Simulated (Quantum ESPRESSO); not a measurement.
## BiO: zone-centre phonons under several settings

```
CELL_PARAMETERS angstrom
1.99990 1.15464 3.12233
-1.99990 1.15464 3.12233
0.00000 -2.30928 3.12233
ATOMIC_POSITIONS crystal
Bi 0.00727 0.00727 0.00727
O 0.26773 0.26773 0.26773
```

The cell comes from a database or a generator and needn't be the stable form of this composition.

All runs used Quantum ESPRESSO 7.5; relaxed cell; no spin polarisation.

```csv
level,potentials,k mesh (s: shifted),cutoff (eV),occupations,volume (Å³/atom),lowest optical mode without the field (cm⁻¹),highest optical mode without the field (cm⁻¹)
LDA,JTH 2.0 LDA,8 × 8 × 8,707,"cold, width 0.136 eV",?,?,?
PBEsol,PseudoDojo 0.4 SR PBEsol stringent,7 × 7 × 7,1252,"cold, width 0.272 eV",20.58,151,175
RPBE,SSSP 1.3 efficiency PBE,6 × 6 × 6,748,"cold, width 0.136 eV",22.35,147,153
```

Q: What stands in the row left open?

A: Volume 20.13 Å³/atom; lowest optical mode without the field 176 cm⁻¹; highest optical mode without the field 195 cm⁻¹.

Caveats: an odd number of electrons without spin polarisation forces a metal; a magnetic or distorted state may lie lower; the mesh is thin for the phonons of a metal (some runs); the potentials were made for another functional, which shifts forces and pressure (some runs); the cell relaxed to another space group than the one typed (some runs).

For the row left open. Caveat: an odd number of electrons without spin polarisation forces a metal; a magnetic or distorted state may lie lower.

The runs don't all hold the same shells in valence.

Wall times: LDA phonon run, 16 min on one thread of Intel Xeon Platinum 8488C (Sapphire Rapids); PBEsol phonon run, 47 min on one thread of Intel Xeon Platinum 8259CL (Skylake/Cascade Lake); RPBE phonon run, 58 min on one thread of Intel Xeon at 2.5 GHz (Skylake/Cascade Lake). The times give a sense of scale, and aren't a controlled comparison. The hosts were shared, so the times are rough.
